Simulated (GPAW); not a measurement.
Runs of GPAW 26.7.0 on ZrC. Symmetry: Fm-3m, No. 225, cubic system. Conventional cell: a = 4.730 Å, b = 4.730 Å, c = 4.730 Å, α = 90.00°, β = 90.00°, γ = 90.00°. Zr (site symmetry m-3m) is surrounded by 6 C at 2.37 Å. C (site symmetry m-3m) has 6 Zr at 2.37 Å as nearest neighbours. 

```tsv
task	level	potentials or basis	cell	optimizer	fmax	max steps	convergence	gap on the mesh (eV)	pressure (GPa)	relaxed volume (Å³/atom)
relaxation of cell and atoms	PBEsol+D3	PAW data sets generated in the run's folder for this functional, pw	relaxed	BFGS	0.02 eV/Å	60	density=1e-05 forces=0.0001	none	0.0	(b)
relaxation of cell and atoms	PBEsol+D4	PAW data sets generated in the run's folder for this functional, pw	relaxed	BFGS	0.02 eV/Å	60	density=1e-05 forces=0.0001	none	0.0	(a)
relaxation of cell and atoms	PBEsol	PAW data sets generated in the run's folder for this functional, pw	relaxed	BFGS	0.02 eV/Å	60	density=1e-05 forces=0.0001	none	0.0	12.67
relaxation of cell and atoms	PBEsol+D3(BJ)	PAW data sets generated in the run's folder for this functional, pw	relaxed	BFGS	0.02 eV/Å	60	density=1e-05 forces=0.0001	none	0.0	12.40
relaxation of cell and atoms	PBEsol+D3(BJ)+ATM	PAW data sets generated in the run's folder for this functional, pw	relaxed	BFGS	0.02 eV/Å	60	density=1e-05 forces=0.0001	none	0.0	12.44
```

Alike in all rows: no spin polarisation; k mesh 10 × 10 × 10; cutoff (eV) 800; smearing fermi-dirac 0.05 eV.

Q: Estimate the missing entries.

A: (a) 12.57; (b) 12.49.

Caveats: the real-space grid changes only in steps as the cell moves; pairwise dispersion overbinds metals, which lowers pressure and volume (some runs).

A k mesh can miss the band edges, and the runs leave out spin-orbit coupling on Zr.

A gap of «none» marks a metal or a gap under the smearing width.

Runs at the PBE level aren't shown here.

Timing: 5 timed runs behind this (inputs of 2 atoms) took 1.7 to 3.5 min of wall time each (median 1.7 min), on one thread of Arm Neoverse V1. Among them: PBEsol cell relaxation, 1.7 min; PBEsol+D3 cell relaxation, 1.7 min; PBEsol+D3(BJ) cell relaxation, 1.7 min; PBEsol+D4 cell relaxation, 3.5 min. Each time covers all that its run computed. The hosts were shared with other jobs.
